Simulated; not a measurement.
## CrSBr: the effect of functional

The system is CrSBr.

```
CELL_PARAMETERS angstrom
3.54046 0.00000 0.00000
0.00000 4.75547 0.00000
0.00000 0.00000 8.39404
ATOMIC_POSITIONS crystal
Br 0.50000 0.50000 0.33404
Br 0.00000 0.00000 0.66596
Cr 0.00000 0.50000 0.12126
Cr 0.50000 0.00000 0.87874
S 0.00000 0.00000 0.07050
S 0.50000 0.50000 0.92950
```

The cell is a database's computed one.

Alike in all runs:

- Program: an electronic-structure code
- Task: band structure
- Potentials or basis: all-electron LAPW, scalar-relativistic
- Cutoff: 258 eV (chosen from the basis error)
- Basis error allowed: 0.002 eV/atom
- k mesh: 8 × 6 × 3
- Occupations: fermi-dirac, width 0.05 eV
- Spin: collinear spin, ferromagnetic start
- Starting moments: [0.0, 0.0, 3.0, 3.0, 0.0, 0.0] μB

```tsv
functional	gap on the mesh (eV)	pressure (GPa)	largest force (eV/Å)
PBEsol	?	?	?
LDA	0.16	-5.3	0.50
r2SCAN	1.07	-0.1	0.02
```

Task: What does the run with functional PBEsol give?

Result: gap on the mesh 0.32 eV; pressure -2.9 GPa; largest force 0.34 eV/Å.

Caveats: only a ferromagnetic start was run, and an antiferromagnetic order may lie lower in energy.

A k mesh can miss the band edges.

Wall-clock times with 6 atoms in the input: LDA band structure, 96 s; PBEsol band structure, 1.8 min; r2SCAN band structure, 1.8 min. They ran on 4 threads of Arm Neoverse V1. Each time covers all that its run computed. The hosts were shared, and the program was a development build.
